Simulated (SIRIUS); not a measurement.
Runs of SIRIUS 7.10.0 on CdO. It takes space group P6_3mc (No. 186, hexagonal). Conventional cell: a = 3.644 Å, b = 3.644 Å, c = 5.728 Å, α = 90.00°, β = 90.00°, γ = 120.00°. Around Cd (site symmetry 3m) lie 4 O at 2.20 to 2.22 Å. Around O (site symmetry 3m) lie 4 Cd at 2.20 to 2.22 Å. Measurements of this composition are mostly on another form, of space group No. 225.

| potentials or basis | cutoff (eV) | radial cutoff for the potentials' integrals | gap on the mesh (eV) | pressure (GPa) | largest force (eV/Å) |
| --- | --- | --- | --- | --- | --- |
| PseudoDojo 0.5 PBE stringent (scalar relativistic) | 1646 | 6.5 bohr | none | 2.5 | - |
| JTH 2.0 PBE (PAW) | 611 | - | none | 2.5 | 0.01 |
| PseudoDojo 0.4 PBE stringent (scalar relativistic) | 1646 | 6.5 bohr | none | 2.5 | - |
| SSSP 1.3.0 PBE efficiency | 1361 | - | none | (a) | 0.01 |
| PseudoDojo 0.5 PBE standard (scalar relativistic) | 1388 | 6.5 bohr | none | 2.6 | - |
| GBRV 1.5 PBE (ultrasoft) | 557 | - | none | 3.3 | 0.01 |
| PseudoDojo 0.4.1 PBE standard (scalar relativistic) | 1388 | 6.5 bohr | none | 2.6 | - |

Alike in all rows: task single point; level PBE; no spin polarisation; cell as given; k mesh 4 × 4 × 3; smearing fermi-dirac 0.05 eV; the mesh is coarse, so values aren't converged.

Problem. Estimate the missing entries.

Solution. (a) 3.1.

Caveats: all runs use coarse meshes.

A k mesh can miss the band edges, and the runs leave out spin-orbit coupling on Cd.

A gap of «none» marks a metal or a gap under the smearing width.

The runs don't all hold the same shells in valence.

Timing: 7 timed runs behind this (PBE single point; inputs of 4 atoms) took 21 to 96 s of wall time each (median 72 s), on one thread of Arm Neoverse V1. The hosts were shared with other jobs, which can slow a run.
